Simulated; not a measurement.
## LaSF: reading a single point

```
F La S
1.0
     4.04987    0.00000    0.00000
     0.00000    4.04987    0.00000
     0.00000    0.00000    6.98707
F La S
2 2 2
Direct
  0.75000 0.25000 0.00000
  0.25000 0.75000 0.00000
  0.25000 0.25000 0.23050
  0.75000 0.75000 0.76950
  0.25000 0.25000 0.64800
  0.75000 0.75000 0.35200
```

The numbers come from plane-wave PAW DFT: r2SCAN, no spin polarisation, 500 eV, 6×6×4 Γ-centred k points, fermi-dirac occupations (width 0.1 eV). Nothing was relaxed.

**Formation energy.** -3.46 eV an atom against the elements' usual phases (free molecules for gases, crystals otherwise, with no correction for O₂ or N₂), so it is bound against them; other compounds may still compete. Relaxing would lower it.
**Charges.** Bader charges in e: La +2.10, S -1.27, F -0.83. In the mean La gives up most and S takes most.
**Electronic structure.** The gap is 1.87 eV, direct at the points sampled. A semilocal functional usually gives too small a gap.
**Contacts.** F–La at 2.59 Å: least valence density 0.23 e/Å³ and ELF 0.08 there. F–F at 2.86 Å: least valence density 0.07 e/Å³ and ELF 0.02 there, a closed-shell (ionic or weak) contact. La–S at 2.92 Å: least valence density 0.27 e/Å³ and ELF 0.27 there. These are pseudo-fields; inside the PAW spheres they differ from the all-electron ones.

Origin: a database entry at a rescaled volume. Caveats: f levels without a U or exact exchange are poorly placed.

Timing: the run behind this (6 atoms in its input) took 34 s of wall time on one thread (processor not recorded). The program was a development build.
